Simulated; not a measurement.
**Rb3HSe2O8: ⁸⁵Rb nuclear quadrupole resonance**

Cell: a computed structure from the Materials Project (it need not be an observed phase), atoms as given.

Space group C2/m (No. 12); a = 10.4939, b = 6.2388, c = 8.3594 Å, β = 111.26°.

```csv
site,Wyckoff,site symmetry,x,y,z
Rb1,2a,2/m,0.0000,0.0000,0.0000
Rb2,4i,m,0.7999,0.0000,0.3920
H,2b,2/m,0.5000,0.0000,0.0000
Se,4i,m,0.5772,0.0000,0.7650
O7,4i,m,0.2758,0.0000,0.2671
O8,8j,1,0.5137,0.7781,0.3087
O13,4i,m,0.6124,0.0000,0.9851
```

One atom of each set is listed; the run and its k-mesh use a cell of 14 atoms with edges of 6.10, 6.10, 8.36 Å.

The numbers come from a DFT calculation (r2SCAN, plane waves and PAW, scalar-relativistic, 500 eV cutoff, Γ-centred 5×5×3 k-points, Fermi–Dirac smearing 0.02 eV).

⁸⁵Rb: I = 5/2, Q = 276.0 mb (year-2017 value). Static lattice, zero field.

(1) At which frequencies do the ⁸⁵Rb NQR lines lie?

(2) And for ⁸⁷Rb (I = 3/2, Q = 133.5 mb) on Rb1?

Answers

(1) For I = 5/2 and η = 0 the lines are 3|C_Q|/20 and twice that; η pulls their ratio below 2. At large η the states mix, and weaker lines appear at sums of the main ones; lines under 5 % of the strongest are left out.

```tsv
site	atoms	V_zz (10²¹ V/m²)	C_Q (MHz)	η	line frequencies (MHz)
Rb1	1	-4.78	-31.9	0.43	5.65, 9.26
Rb2	2	1.63	10.9	0.76	2.44, 2.99, 5.42
```

(2) C_Q scales with Q to -15.4 MHz, with lines at 7.94 MHz.

The largest force is 1.0 eV/Å, so the atoms aren't at the calculated equilibrium and relaxing them would move these values. Without spin–orbit coupling (the program notes it for Rb) the gradients can shift by some per cent, and by up to a factor of two, as the program warns.

Cost: a run of the calculation behind this (14 atoms in its input) took 43 s on one thread of Intel Xeon Platinum 8488C (Sapphire Rapids). Launch command: `dft run input.yaml --threads 1 --pin off --max-ram 2560MiB --backend cpu --events-out ev --progress --plain --runs-dir out`. The host was shared, so the time is rough. The program was a development build.
